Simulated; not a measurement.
Input and command of a calculation (plane waves; scalar-relativistic PAW potentials unless the input names others):

```yaml
crystal:
  lattice:
    - [4.7194416916, 0.0, 0.0]
    - [-2.3597208458, 4.0871563966, 0.0]
    - [2.3597208458, 1.3623854655, 11.4812252116]
  Atoms:
    - { symbol: K, position: [0.0, 0.0, 0.0] }
    - { symbol: K, position: [0.4444210582, 0.2222105291, 0.3333684127] }
    - { symbol: K, position: [0.5555789418, 0.7777894709, 0.6666315873] }
basis:
  ecutwfc: 420
kpoints:
  mp_grid: { grid: [9, 9, 3] }
hamiltonian:
  xc: pbe
scf:
  occupations: { method: gaussian, width: 0.1 }
  max_iter: 60
output:
  forces: true
  eigenvalues: true
  stress: true
```

```bash
dft run input.yaml --threads 1 --pin off --max-ram 3072MiB --backend cpu --events-out ev --progress --plain --runs-dir out
```

Question: Will this input run?

Answer: The program refuses it, because of a misspelt key (the key crystal.atoms typed as Atoms). With the key spelt rightly it is accepted.

Abridged log:
```
Error: YAML parse error: error: line 6 column 3: unknown field `Atoms`, expected one of checkpoint, saddle_side, structure_sha256, lattice, periodic, space_group, setting, atoms, reduce_to_primitive, conventional_axes, supercell, defects, symmetry, host
 --> <input>:6:3
  |
4 |     - [-2.3597208458, 4.0871563966, 0.0]
5 |     - [2.3597208458, 1.3623854655, 11.4812252116]
6 |   Atoms:
  |   ^ unknown field `Atoms`, expected one of checkpoint, saddle_side, structure_sha256, lattice, periodic, space_group, setting, atoms, reduce_to_primitive, conventional_axes, supercell, defects, symmetry, host
7 |     - { symbol: K, position: [0.0, 0.0, 0.0] }
8 |     - { symbol: K, position: [0.4444210582, 0.2222105291, 0.3333684…
  |
```